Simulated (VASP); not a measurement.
# ZrH2 (Fm-3m) in VASP: further runs, part 2 of 2

VASP 6.6.1. The steps go on from the part before.

### 3 Relaxation of cell and atoms, PBE, target pressure 5 GPa, at which the enthalpy is minimised

The input, INCAR:

```
SYSTEM = ZrH2
PREC = Accurate ; ENCUT = 600
EDIFF = 1E-7 ; ISMEAR = -1
SIGMA = 0.05 ; LREAL = .False.
LASPH = .True. ; NELM = 80
ALGO = Fast ; ISIF = 3
LWAVE = .False. ; LCHARG = .False.
GGA = PE ; IBRION = 2
NSW = 40 ; EDIFFG = -0.005
PSTRESS = 50
```

The input, KPOINTS:

```
regular mesh
0
Gamma
  10 10 10
  0 0 0
```

The input, POSCAR:

```
ZrH2
1.0
    0.0000000000      2.4092250000      2.4092250000
    2.4092250000      0.0000000000      2.4092250000
    2.4092250000      2.4092250000      0.0000000000
Zr H
1 2
Direct
    0.0000000000      0.0000000000      0.0000000000
    0.2500000000      0.2500000000      0.2500000000
    0.7500000000      0.7500000000      0.7500000000
```

Potentials or basis: VASP PAW PBE potentials, release 64 (Zr_sv, H).

On the command line:

```console
> cat potpaw_PBE.64/Zr_sv/POTCAR potpaw_PBE.64/H/POTCAR > POTCAR
> mpirun -np 1 vasp_std > vasp.out
```

OUTCAR:

```text
SYSTEM = ZrH2
   PREC = Accurate
   ENCUT = 600
   EDIFF = 1E-7
   ISMEAR = -1
   LREAL = .False.
   LASPH = .True.
   NELM = 80
   ISIF = 3
   GGA = PE
   IBRION = 2
   NSW = 40
   EDIFFG = -0.005
   PSTRESS = 50

 ion  position               nearest neighbor table
   1  0.000  0.000  0.000-   3 2.09   3 2.09   3 2.09   2 2.09   3 2.09   2 2.09   2 2.09   2 2.09

   2  0.250  0.250  0.250-   1 2.09   1 2.09   1 2.09   1 2.09
   3  0.750  0.750  0.750-   1 2.09   1 2.09   1 2.09   1 2.09

  LATTYP: Found a face centered cubic cell.
 ALAT       =     4.8184500000

  Lattice vectors:

 A1 = (   0.0000000000,   2.4092250000,   2.4092250000)
 A2 = (   2.4092250000,   0.0000000000,   2.4092250000)
 A3 = (   2.4092250000,   2.4092250000,   0.0000000000)

Analysis of symmetry for initial positions (statically):
=====================================================================
 Subroutine PRICEL returns:
 Original cell was already a primitive cell.

 Routine SETGRP: Setting up the symmetry group for a
 face centered cubic supercell.

 Subroutine GETGRP returns: Found 48 space group operations
 (whereof 48 operations were pure point group operations)
 out of a pool of 48 trial point group operations.

The static configuration has the point symmetry O_h .

Analysis of symmetry for dynamics (positions and initial velocities):
=====================================================================
 Subroutine PRICEL returns:
 Original cell was already a primitive cell.

 Routine SETGRP: Setting up the symmetry group for a
 face centered cubic supercell.

 Subroutine GETGRP returns: Found 48 space group operations
 (whereof 48 operations were pure point group operations)
 out of a pool of 48 trial point group operations.

The dynamic configuration has the point symmetry O_h .

 Subroutine INISYM returns: Found 48 space group operations
 (whereof 48 operations are pure point group operations),
 and found     1 'primitive' translations

----------------------------------------------------------------------------------------

                                     Primitive cell

  volume of cell :      27.9680

  direct lattice vectors                    reciprocal lattice vectors
     0.000000000  2.409225000  2.409225000    -0.207535618  0.207535618  0.207535618
     2.409225000  0.000000000  2.409225000     0.207535618 -0.207535618  0.207535618
     2.409225000  2.409225000  0.000000000     0.207535618  0.207535618 -0.207535618

  length of vectors
     3.407158670  3.407158670  3.407158670     0.359462235  0.359462235  0.359462235

  position of ions in fractional coordinates (direct lattice)
     0.000000000  0.000000000  0.000000000
     0.250000000  0.250000000  0.250000000
     0.750000000  0.750000000  0.750000000

  ion indices of the primitive-cell ions
   primitive index   ion index
                 1           1
                 2           2
                 3           3

----------------------------------------------------------------------------------------

 KPOINTS: regular mesh

Automatic generation of k-mesh.
 Grid dimensions read from file:
 generate k-points for:   10   10   10

 Generating k-lattice:
[... 46 lines left out ...]
   total plane-waves  NPLWV =  21952
   dimension x,y,z NGX =    28 NGY =   28 NGZ =   28
   dimension x,y,z NGXF=    56 NGYF=   56 NGZF=   56
   ions per type =               1   2
   NGX,Y,Z   is equivalent  to a cutoff of  13.66, 13.66, 13.66 a.u.
   NGXF,Y,Z  is equivalent  to a cutoff of  27.32, 27.32, 27.32 a.u.
 SYSTEM =  ZrH2
   PREC   = accura    normal or accurate (medium, high low for compatibility)
   ISTART =      0    job   : 0-new  1-cont  2-samecut
   ICHARG =      2    charge: 1-file 2-atom 10-const
   ISPIN  =      1    spin polarized calculation?
   LNONCOLLINEAR =      F non collinear calculations
   LSORBIT =      F    spin-orbit coupling
   LASPH  =      T    aspherical Exc in radial PAW
   ENCUT  =  600.0 eV  44.10 Ry    6.64 a.u.   6.80  6.80  6.80*2*pi/ulx,y,z
   NELM   =     80;   NELMIN=  2; NELMDL= -5     # of ELM steps
   EDIFF  = 0.1E-06   stopping-criterion for ELM
   LREAL  =      F    real-space projection
   EDIFFG = -.5E-02   stopping-criterion for IOM
   NSW    =     40    number of steps for IOM
   IBRION =      2    ionic relax: 0-MD 1-quasi-New 2-CG
   NFREE  =      1    steps in history (QN), initial steepest desc. (CG)
   ISIF   =      3    stress and relaxation
   ISYM   =      2    0-nonsym 1-usesym 2-fastsym
   POTIM  = 0.5000    time-step for ionic-motion
   TEBEG  =    0.0;   TEEND  =   0.0 temperature during run
   PSTRESS=   50.0 pullay stress
   NELECT =      14.0000    total number of electrons
   NUPDOWN=      -1.0000    fix difference up-down
   EMIN   =  10.00;   EMAX   =-10.00  energy-range for DOS
   EFERMI =   0.00;   METHOD = LEGACY
   ISMEAR =    -1;   SIGMA  =   0.05  broadening in eV -4-tet -1-fermi 0-gaus
   EFERMI_NEDOS =   21; number of points for ismear=-14 and -15
   IALGO  =     68    algorithm
   IMIX   =      4    mixing-type and parameters
     AMIX     =   0.40;   BMIX     =  1.00
     AMIX_MAG =   1.60;   BMIX_MAG =  1.00
  volume/ion in A,a.u.               =       9.32        62.91
  Fermi-wavevector in a.u.,A,eV,Ry     =   1.299861  2.456381 22.988919  1.689638
  Thomas-Fermi vector in A             =   2.431097
   LORBIT       =      0    0 simple, 1 ext, 2 COOP (PROOUT), +10 PAW based schemes
   GGA     = PE    functional components
   LHFCALC =     F    Hartree Fock is set to
   AEXX    =    0.0000 exact exchange contribution
   IVDW    =     0    specifies the selected vdW correction
   LEPSILON=     F    determine dielectric tensor
   LRPA    =     F    only Hartree local field effects (RPA)
 conjugate gradient relaxation of ions
 non-spin polarized calculation
 RMM-DIIS sequential band-by-band and
  energy-cutoff  :      600.00
  volume of cell :       27.97
 maximum number of plane-waves:       951
   NGX = 13   NGY = 13   NGZ = 13

--------------------------------------- Ionic step        1  -------------------------------------------

 number of electron      14.0000001 magnetization

 Free energy of the ion-electron system (eV)
  ---------------------------------------------------
  ext. energy  EPLUGINS =         0.00000000
  ---------------------------------------------------
  free energy    TOTEN  =       -16.98977813 eV

  energy without entropy =      -16.97597108  energy(sigma->0) =      -16.98287460

------------------------ aborting loop because EDIFF is reached ----------------------------------------

  FORCE on cell =-STRESS in cart. coord.  units (eV):
  Direction    XX          YY          ZZ          XY          YZ          ZX
  --------------------------------------------------------------------------------------
  -------------------------------------------------------------------------------------
  Total       -0.1317508     -0.1317508     -0.1317508      0.0000000      0.0000000     -0.0000000
  in kB       -7.5474787     -7.5474787     -7.5474787      0.0000000      0.0000000     -0.0000000
  external PRESSURE =     -57.5474787 kB  Pullay stress =      50.0000000 kB
[... 65 lines left out ...]
--------------------------------------- Ionic step        3  -------------------------------------------

 number of electron      14.0000000 magnetization

 Free energy of the ion-electron system (eV)
  ---------------------------------------------------
  ext. energy  EPLUGINS =         0.00000000
  ---------------------------------------------------
  free energy    TOTEN  =       -16.97565988 eV

  energy without entropy =      -16.96236539  energy(sigma->0) =      -16.96901264

 E-fermi :   8.8291     XC(G=0): -11.3090

 val. band max:        8.7903731631   @ k =  -0.1000   0.1000   0.0000
 cond. band min:       8.8379592723   @ k =  -0.1000   0.1000   0.0000
 fundamental gap:      0.0475861092
 Fermi energy:         8.8290566580

 k-point     1 :       0.0000    0.0000    0.0000
  band No.  band energies     occupation
      1     -40.3937      2.00000
      2     -18.1221      2.00000
      3     -18.1221      2.00000
      4     -18.1221      2.00000
      5      -0.9761      2.00000
      6       7.3569      2.00000
      7       8.4934      1.99758
      8       8.4934      1.99758
      9       8.4934      1.99758
     10      11.1695      0.00000
     11      11.1695      0.00000
[... 309 lines left out ...]
 k-point    24 :       0.4000    0.3000    0.0000
  band No.  band energies     occupation
      1     -40.2978      2.00000
      2     -18.7117      2.00000
      3     -18.3352      2.00000
      4     -18.3089      2.00000
      5       2.4257      2.00000
      6       2.7037      2.00000
      7       6.9387      2.00000
      8      10.7714      0.00000
      9      11.3272      0.00000
     10      12.5535      0.00000
     11      16.7471      0.00000

 [... further k-points ...]
[... 5 lines left out ...]
  --------------------------------------------------------------------------------------
  -------------------------------------------------------------------------------------
  Total        0.8394661      0.8394661      0.8394661      0.0000000     -0.0000000     -0.0000000
  in kB       50.0874245     50.0874245     50.0874245      0.0000000     -0.0000000     -0.0000000
  external PRESSURE =       0.0874245 kB  Pullay stress =      50.0000000 kB
[... 22 lines left out ...]
  energy  without entropy=      -16.9623653907  energy(sigma->0) =      -16.96901264

  enthalpy is  TOTEN    =       -16.1376590090 eV   P V=        0.8380008737

 reached required accuracy - stopping structural energy minimisation
```

CONTCAR:

```text
ZrH2
   1.00000000000000
     0.0000000000000000    2.3767582930858122    2.3767582930858122
     2.3767582930858122    0.0000000000000000    2.3767582930858122
     2.3767582930858122    2.3767582930858122   -0.0000000000000000
  Zr              H
     1     2
Direct
     0.0000000000000000    0.0000000000000000    0.0000000000000000
     0.2500000000000000    0.2500000000000000    0.2500000000000000
     0.7500000000000000    0.7500000000000000    0.7500000000000000

  0.00000000E+00  0.00000000E+00  0.00000000E+00
  0.00000000E+00  0.00000000E+00  0.00000000E+00
  0.00000000E+00  0.00000000E+00  0.00000000E+00
```

Run time: 2.9 min. Hardware: 1 thread of Intel Xeon Platinum 8259CL at 2.50GHz (Skylake/Cascade Lake), shared host; peak memory 0.17 GiB.

What came out:

| Quantity | Value |
| --- | --- |
| Free energy | -16.9757 eV |
| Relaxed volume | 8.95 Å³/atom |
| Relaxed cell | a = 3.361 Å, b = 3.361 Å, c = 3.361 Å, α = 60.00°, β = 60.00°, γ = 60.00° |
| Space group after relaxing (to 0.05 Å) | Fm-3m (No. 225) |
| Energy change on relaxing (the enthalpy is what falls) | +4.7 meV/atom |
| Ionic steps | 3 |
| Pressure after relaxing | 5.0 GPa |
| Band gap on the k mesh | none (metal or under the smearing width) |

Step by step:
| step | energy change (eV) | largest force (eV/Å) | pressure (GPa) | volume (Å³) |
| --- | --- | --- | --- | --- |
| 1 | 0.0000 | 0.0000 | -0.75 | 27.97 |
| 2 | 0.0218 | 0.0000 | 6.28 | 26.63 |
| 3 | 0.0141 | 0.0000 | 5.01 | 26.85 |

Final structure:
```
CELL_PARAMETERS angstrom
0.00000 2.37676 2.37676
2.37676 0.00000 2.37676
2.37676 2.37676 0.00000
ATOMIC_POSITIONS crystal
Zr 0.00000 0.00000 0.00000
H 0.25000 0.25000 0.25000
H 0.75000 0.75000 0.75000
```

Levels at points of the mesh, in eV from the Fermi level:
| k point | band 3 | band 4 | band 5 | band 6 | band 7 | band 8 | band 9 | band 10 | band 11 |
| --- | --- | --- | --- | --- | --- | --- | --- | --- | --- |
| (0.00, 0.00, 0.00) | -26.95 | -26.95 | -9.81 | -1.47 | -0.34 | -0.34 | -0.34 | 2.34 | 2.34 |
| (0.50, 0.00, 0.00) | -27.04 | -27.04 | -7.63 | -4.52 | -0.22 | -0.22 | 3.76 | 3.76 | 4.63 |
| (0.50, 0.50, 0.00) | -27.19 | -27.19 | -6.78 | -4.61 | -3.49 | 3.94 | 4.02 | 4.02 | 6.90 |

Caveat: the cell is relaxed towards a set pressure, so the enthalpy falls and the energy may rise.

### 4 Relaxation of cell and atoms, PBE, target pressure 10 GPa, at which the enthalpy is minimised

Changes to INCAR since step 3:

```diff
@@ -9,2 +9,2 @@
 NSW = 40 ; EDIFFG = -0.005
-PSTRESS = 50
+PSTRESS = 100
```

KPOINTS is that of step 3.

POSCAR is that of step 3.

Potentials or basis: VASP PAW PBE potentials, release 64 (Zr_sv, H).

On the command line:

```console
> cat potpaw_PBE.64/Zr_sv/POTCAR potpaw_PBE.64/H/POTCAR > POTCAR
> mpirun -np 1 vasp_std > vasp.out
```

OUTCAR:

```text
SYSTEM = ZrH2
   PREC = Accurate
   ENCUT = 600
   EDIFF = 1E-7
   ISMEAR = -1
   LREAL = .False.
   LASPH = .True.
   NELM = 80
   ISIF = 3
   GGA = PE
   IBRION = 2
   NSW = 40
   EDIFFG = -0.005
   PSTRESS = 100

 ion  position               nearest neighbor table
   1  0.000  0.000  0.000-   3 2.09   3 2.09   3 2.09   2 2.09   3 2.09   2 2.09   2 2.09   2 2.09

   2  0.250  0.250  0.250-   1 2.09   1 2.09   1 2.09   1 2.09
   3  0.750  0.750  0.750-   1 2.09   1 2.09   1 2.09   1 2.09

  LATTYP: Found a face centered cubic cell.
 ALAT       =     4.8184500000

  Lattice vectors:

 A1 = (   0.0000000000,   2.4092250000,   2.4092250000)
 A2 = (   2.4092250000,   0.0000000000,   2.4092250000)
 A3 = (   2.4092250000,   2.4092250000,   0.0000000000)

Analysis of symmetry for initial positions (statically):
=====================================================================
 Subroutine PRICEL returns:
 Original cell was already a primitive cell.

 Routine SETGRP: Setting up the symmetry group for a
 face centered cubic supercell.

 Subroutine GETGRP returns: Found 48 space group operations
 (whereof 48 operations were pure point group operations)
 out of a pool of 48 trial point group operations.

The static configuration has the point symmetry O_h .

Analysis of symmetry for dynamics (positions and initial velocities):
=====================================================================
[... 171 lines left out ...]
  in kB       -7.5474787     -7.5474787     -7.5474787      0.0000000      0.0000000     -0.0000000
  external PRESSURE =    -107.5474787 kB  Pullay stress =     100.0000000 kB
[... 65 lines left out ...]
--------------------------------------- Ionic step        3  -------------------------------------------

 number of electron      13.9999999 magnetization

 Free energy of the ion-electron system (eV)
  ---------------------------------------------------
  ext. energy  EPLUGINS =         0.00000000
  ---------------------------------------------------
  free energy    TOTEN  =       -16.93768817 eV

  energy without entropy =      -16.92476561  energy(sigma->0) =      -16.93122689

 E-fermi :   9.1523     XC(G=0): -11.4505

 val. band max:        9.1165244146   @ k =  -0.1000   0.1000   0.0000
 cond. band min:       9.1630150981   @ k =  -0.1000   0.1000   0.0000
 fundamental gap:      0.0464906835
 Fermi energy:         9.1522642905

 k-point     1 :       0.0000    0.0000    0.0000
  band No.  band energies     occupation
      1     -39.9960      2.00000
      2     -17.6983      2.00000
      3     -17.6983      2.00000
      4     -17.6983      2.00000
      5      -0.7748      2.00000
      6       7.6630      2.00000
      7       8.8067      1.99801
      8       8.8067      1.99801
      9       8.8067      1.99801
     10      11.5902      0.00000
     11      11.5902      0.00000
[... 309 lines left out ...]
 k-point    24 :       0.4000    0.3000    0.0000
  band No.  band energies     occupation
      1     -39.8858      2.00000
      2     -18.3556      2.00000
      3     -17.9349      2.00000
      4     -17.9053      2.00000
      5       2.6875      2.00000
      6       2.9348      2.00000
      7       7.1979      2.00000
      8      11.1756      0.00000
      9      11.7574      0.00000
     10      13.0373      0.00000
     11      17.3646      0.00000

 [... further k-points ...]
[... 5 lines left out ...]
  --------------------------------------------------------------------------------------
  -------------------------------------------------------------------------------------
  Total        1.6293603      1.6293603      1.6293603      0.0000000      0.0000000     -0.0000000
  in kB      100.2645496    100.2645496    100.2645496      0.0000000      0.0000000     -0.0000000
  external PRESSURE =       0.2645496 kB  Pullay stress =     100.0000000 kB
[... 22 lines left out ...]
  energy  without entropy=      -16.9247656055  energy(sigma->0) =      -16.93122689

  enthalpy is  TOTEN    =       -15.3126270112 eV   P V=        1.6250611593

 reached required accuracy - stopping structural energy minimisation
```

CONTCAR:

```text
ZrH2
   1.00000000000000
     0.0000000000000000    2.3524303058372551    2.3524303058372551
     2.3524303058372551    0.0000000000000000    2.3524303058372551
     2.3524303058372551    2.3524303058372551   -0.0000000000000000
  Zr              H
     1     2
Direct
     0.0000000000000000    0.0000000000000000    0.0000000000000000
     0.2500000000000000    0.2500000000000000    0.2500000000000000
     0.7500000000000000    0.7500000000000000    0.7500000000000000

  0.00000000E+00  0.00000000E+00  0.00000000E+00
  0.00000000E+00  0.00000000E+00  0.00000000E+00
  0.00000000E+00  0.00000000E+00  0.00000000E+00
```

Wall time 3.3 min (1 thread of Intel Xeon Platinum 8259CL at 2.50GHz (Skylake/Cascade Lake), shared host); peak memory 0.17 GiB.

What came out:

| Quantity | Value |
| --- | --- |
| Free energy | -16.9377 eV |
| Relaxed volume | 8.68 Å³/atom |
| Relaxed cell | a = 3.327 Å, b = 3.327 Å, c = 3.327 Å, α = 60.00°, β = 60.00°, γ = 60.00° |
| Space group after relaxing (to 0.05 Å) | Fm-3m (No. 225) |
| Energy change on relaxing (the enthalpy is what falls) | +17.4 meV/atom |
| Ionic steps | 3 |
| Pressure after relaxing | 10.0 GPa |
| Band gap on the k mesh | none (metal or under the smearing width) |

The path:
```
step  energy change (eV)  largest force (eV/Å)  pressure (GPa)  volume (Å³)
   1              0.0000                0.0000           -0.75        27.97
   2              0.0909                0.0000           13.67        25.51
   3              0.0521                0.0000           10.03        26.04
```

Final structure:
```cif
data_structure
_symmetry_space_group_name_H-M 'P 1'
_symmetry_Int_Tables_number 1
_cell_length_a 3.3268
_cell_length_b 3.3268
_cell_length_c 3.3268
_cell_angle_alpha 60.000
_cell_angle_beta 60.000
_cell_angle_gamma 60.000
_cell_volume 26.04
loop_
_atom_site_label
_atom_site_type_symbol
_atom_site_fract_x
_atom_site_fract_y
_atom_site_fract_z
_atom_site_occupancy
Zr1 Zr 0.00000 0.00000 0.00000 1
H1 H 0.25000 0.25000 0.25000 1
H2 H 0.75000 0.75000 0.75000 1
```

Caveat: the cell is relaxed towards a set pressure, so the enthalpy falls and the energy may rise.

### 5 The reference run

An earlier run on the cell as given: functional PBE; potentials or basis VASP PAW PBE potentials, release 64 (Zr_sv, H); cutoff 520 eV; k mesh 10 × 10 × 10; occupations fermi-dirac, width 0.05 eV; no spin polarisation.

* Pressure: -0.9 GPa
* Band gap on the k mesh: none (metal or under the smearing width)

### 6 Summary

| task | cell | cutoff (eV) | target pressure | gap on the mesh (eV) | pressure (GPa) |
| --- | --- | --- | --- | --- | --- |
| relaxation of cell and atoms | relaxed to 2 GPa | 600 | 2 GPa | none | 2.0 |
| relaxation of cell and atoms | relaxed to 5 GPa | 600 | 5 GPa | none | 5.0 |
| relaxation of cell and atoms | relaxed to 10 GPa | 600 | 10 GPa | none | 10.0 |
| single point | as given | 520 | - | none | -0.9 |

Alike in all rows: level PBE; potentials or basis VASP PAW PBE potentials, release 64 (Zr_sv, H); no spin polarisation; k mesh 10 × 10 × 10; smearing fermi-dirac 0.05 eV.

Caveats: the cell is relaxed towards a set pressure, so the enthalpy falls and the energy may rise (some runs).

Total energies depend on the potentials used, so only differences within one code and one set of settings carry meaning.
